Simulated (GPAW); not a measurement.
Br in GPAW: the effect of target pressure

The system is Br.

```xyz
4
Lattice="3.3632 -2.3226 0.0000 3.3632 2.3226 0.0000 0.0000 0.0000 8.7023" Properties=species:S:1:pos:R:3 pbc="T T T"
Br    3.3632    0.6266    3.3948
Br    3.3632    1.6959    7.7459
Br    3.3632   -0.6266    5.3075
Br    3.3632   -1.6959    0.9564
```

Alike in all runs:

| Property | Result |
| --- | --- |
| Program | GPAW 26.7.0 |
| Task | relaxation of cell and atoms |
| Functional | PBEsol |
| Potentials or basis | PAW data sets generated in the run's folder for this functional |
| Cutoff | 600 eV |
| Basis | pw |
| k mesh | 5 × 5 × 3 |
| Occupations | fermi-dirac, width 0.05 eV |
| Spin | no spin polarisation |

Each run relaxes the cell or the atoms first.

```csv
target pressure,target pressure,relaxed volume (Å³/atom),gap on the mesh (eV)
0 GPa,-,?,?
2 GPa,2 GPa,26.84,1.13
5 GPa,5 GPa,24.42,1.02
10 GPa,10 GPa,22.22,0.89
```

**Question.** What does the run with target pressure 0 GPa give?

**Answer.** Relaxed volume 30.84 Å³/atom; gap on the mesh 1.17 eV.

Worked out: A straight line through the other rows of the relaxed volume, of slope -0.563 Å³/atom per GPa, extrapolates to 27.69 Å³/atom, against the run's 30.84. A straight line through the other rows of the gap on the mesh, of slope -0.0296 eV per GPa, extrapolates to 1.18 eV, against the run's 1.17.

Caveats: the real-space grid changes only in steps as the cell moves; an odd mesh through Γ misses points on the zone boundary, where band edges often lie; the volume moved by over 15 % at a fixed basis, so the end points are rough (some runs).

Cost: 4 timed runs behind this (PBEsol cell relaxation; inputs of 4 atoms) needed 13 to 17 min of wall time each, on one thread of Arm Neoverse V1. The hosts were shared with other jobs.
